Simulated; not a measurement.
# CoH2Cl2O: the cost of one run

Method: DFT, PBE, plane-wave PAW, default files, scalar-relativistic.

3 further runs of the same task are left out: 3 set aside as unsound or not needed.

### Step 1. Starting point

The structure is orthorhombic, space group Pnma (No. 62). The conventional cell has a = 8.821 Å, b = 3.543 Å, c = 11.294 Å, α = 90.00°, β = 90.00°, γ = 90.00°. Around Co (site symmetry m) lie 1 O at 2.00 Å and 5 Cl at 2.44 to 2.51 Å. H (site symmetry m) has 1 O at 0.96 Å as nearest neighbours. Cl (site symmetry m) is surrounded by 2 H at 2.25 to 2.29 Å and 2 Co at 2.44 Å. Cl (site symmetry m) has 3 Co at 2.48 to 2.51 Å as nearest neighbours. Around O (site symmetry m) lie 2 H at 0.96 Å.

As a file:

```
Co H Cl O
1.0
     8.82070    0.00000    0.00000
     0.00000    3.54350    0.00000
     0.00000    0.00000   11.29440
Co H Cl O
4 8 8 4
Direct
  0.17900 0.25000 0.48180
  0.32100 0.75000 0.98180
  0.67900 0.25000 0.01820
  0.82100 0.75000 0.51820
  0.31100 0.25000 0.26870
  0.18900 0.75000 0.76870
  0.81100 0.25000 0.23130
  0.68900 0.75000 0.73130
  0.44260 0.25000 0.35490
  0.05740 0.75000 0.85490
  0.94260 0.25000 0.14510
  0.55740 0.75000 0.64510
  0.30700 0.75000 0.59200
  0.19300 0.25000 0.09200
  0.80700 0.75000 0.90800
  0.69300 0.25000 0.40800
  0.96700 0.25000 0.62600
  0.53300 0.75000 0.12600
  0.46700 0.25000 0.87400
  0.03300 0.75000 0.37400
  0.33400 0.25000 0.35200
  0.16600 0.75000 0.85200
  0.83400 0.25000 0.14800
  0.66600 0.75000 0.64800
```

### Step 2. A run

File input.yaml:

```yaml
crystal:
  lattice:
    - [8.8207, 0.0, 0.0]
    - [0.0, 3.5435, 0.0]
    - [0.0, 0.0, 11.2944]
  atoms:
    - { symbol: Co, position: [0.179, 0.25, 0.4818], spin: 3.0 }
    - { symbol: Co, position: [0.321, 0.75, 0.9818], spin: 3.0 }
    - { symbol: Co, position: [0.679, 0.25, 0.0182], spin: 3.0 }
    - { symbol: Co, position: [0.821, 0.75, 0.5182], spin: 3.0 }
    - { symbol: H, position: [0.311, 0.25, 0.2687] }
    - { symbol: H, position: [0.189, 0.75, 0.7687] }
    - { symbol: H, position: [0.811, 0.25, 0.2313] }
    - { symbol: H, position: [0.689, 0.75, 0.7313] }
    - { symbol: H, position: [0.4426, 0.25, 0.3549] }
    - { symbol: H, position: [0.0574, 0.75, 0.8549] }
    - { symbol: H, position: [0.9426, 0.25, 0.1451] }
    - { symbol: H, position: [0.5574, 0.75, 0.6451] }
    - { symbol: Cl, position: [0.307, 0.75, 0.592] }
    - { symbol: Cl, position: [0.193, 0.25, 0.092] }
    - { symbol: Cl, position: [0.807, 0.75, 0.908] }
    - { symbol: Cl, position: [0.693, 0.25, 0.408] }
    - { symbol: Cl, position: [0.967, 0.25, 0.626] }
    - { symbol: Cl, position: [0.533, 0.75, 0.126] }
    - { symbol: Cl, position: [0.467, 0.25, 0.874] }
    - { symbol: Cl, position: [0.033, 0.75, 0.374] }
    - { symbol: O, position: [0.334, 0.25, 0.352] }
    - { symbol: O, position: [0.166, 0.75, 0.852] }
    - { symbol: O, position: [0.834, 0.25, 0.148] }
    - { symbol: O, position: [0.666, 0.75, 0.648] }
magnetization:
  spin_polarized: true
kpoints:
  mp_grid: { grid: [3, 6, 2] }
scf:
  occupations: { method: fermi_dirac, width: 0.02 }
hamiltonian:
  xc: pbe
  pseudopotentials: { kind: paw }
output:
  forces: true
  stress: true
  populations: true
  efg:
    quadrupole_moments_barn: { Co: 0.42, H: 0.00285783, Cl: -0.08112, O: -0.02558 }
    contact_densities: true
```

Launch:

```bash
$ dft run input.yaml --threads 4 --pin off --max-ram 8192MiB --backend cpu --events-out ev --progress --plain --runs-dir out
```

**Question.** How long does this run take on 4 threads of Intel Xeon 6975P-C (Granite Rapids), shared host, and how much memory does it need?

About 73 s, with a peak of 3.4 GiB.
